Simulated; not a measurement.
# XPS core lines in GaBO3

Cell: a measured structure from the Crystallography Open Database (COD) whose atoms were relaxed with PBE, the cell held, repeated to a supercell; a hole's nearest image is 7.1 Å away.

Space group R-3c:H (No. 167); a = 4.5659, c = 14.1764 Å, γ = 120.00°.

| site | Wyckoff | site symmetry | x | y | z |
| --- | --- | --- | --- | --- | --- |
| Ga1 | 6b | -3. | 0.0000 | 0.0000 | 0.0000 |
| B9 | 6a | 32 | 0.0000 | 0.0000 | 0.2500 |
| O17 | 18e | .2 | 0.9681 | 0.6348 | 0.5833 |

One atom of each set is listed; the run and its k-mesh use a cell of 40 atoms with edges of 7.08, 7.08, 7.08 Å.

The numbers come from a DFT calculation (PBE, plane waves and PAW, scalar-relativistic, 420 eV cutoff, Γ-centred 3×3×3 k-points, fixed occupations).

Each value is a total-energy difference between the cell with one core hole and the ground state (ΔSCF), counted from the top of the valence band. The cell with the hole is spin-polarised, as the shell with the hole is left with one unpaired spin. The periodic images are corrected with the calculated ε∞ = 3.82, 3.82, 3.42.

Problem. Give the Ga 2p, B 1s, O 1s lines of each distinct site.

Solution. 

| line | atom | first shell | E_B (eV) | j = l + ½ / j = l − ½ (eV) |
| --- | --- | --- | --- | --- |
| Ga 2p | 1 | 6 O at 1.99 Å | 1120.4 | 1111.4 / 1138.5 |
| B 1s | 9 | 3 O at 1.38 Å | 188.7 | – |
| O 1s | 17 | 1 B at 1.38 Å, 2 Ga at 1.99 Å; also 2 Ga at 3.20 Å | 528.4 | – |

For p, d and f shells E_B is the weighted mean of the two lines, whose splitting comes from the free atom's Dirac orbitals.

The program doubts some values: the potential far from the hole hasn't levelled off. Absolute PBE values can be off by an eV or more. Multiplets, satellites and widths aren't calculated.

The cell isn't at the calculated equilibrium (pressure 9 GPa in the ground-state run).

Hardware: 1 thread of Arm Neoverse V1 (aarch64; 8 cores open to the job, memory cap 3.0 GiB, no GPU), a shared host with a load of 0.4 a core. Wall time 8.5 min, CPU time 8.6 min, peak memory 1.4 GiB.
